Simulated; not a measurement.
TiSeS:

```
Se Ti S
1.0
     3.48827    0.00000    0.00000
    -1.74413    3.02093    0.00000
     0.00000    0.00000    6.18189
Se Ti S
1 1 1
Direct
  0.66667 0.33333 0.24321
  0.33333 0.66667 0.98598
  0.00000 0.00000 0.77081
```

The cell comes from a database or a generator and needn't be the stable form of this composition.

Program: an electronic-structure code. Alike in all runs: potentials or basis built-in PAW; no spin polarisation; cell as given; smearing fermi-dirac 0.05 eV.

Q: Order these runs on this cell by their pressure, lowest first.
A. level PBEsol; k mesh 8 × 8 × 4; cutoff (eV) 420
B. level r2SCAN; k mesh 7 × 7 × 4; cutoff (eV) 500; points for each segment of the path 14
C. level LDA; k mesh 7 × 7 × 4; cutoff (eV) 420; points for each segment of the path 14

A: C (-5.2 GPa), A (-2.8 GPa), B (0.0 GPa).

Caveats: the PAW data sets come from PBE, with cores solved anew for the run's functional, which leaves a small shift of forces and pressure; this functional lacks dispersion, which binds the layers, so the pressure and a relaxed spacing across them are unreliable (some runs); the density of states is complete only up to the lowest level of the last band computed (some runs).

Not every run made on this cell is shown here.

Timing: 3 timed runs behind this (inputs of 3 atoms) took 6.2 to 15 s of wall time each, on 1 to 2 threads of Arm Neoverse V2 or Intel Xeon at 2.3 GHz. Among them: LDA band structure, 11 s on one thread; r2SCAN band structure, 15 s on one thread. Each time covers all that its run computed. The hosts were shared, and the program was a development build.
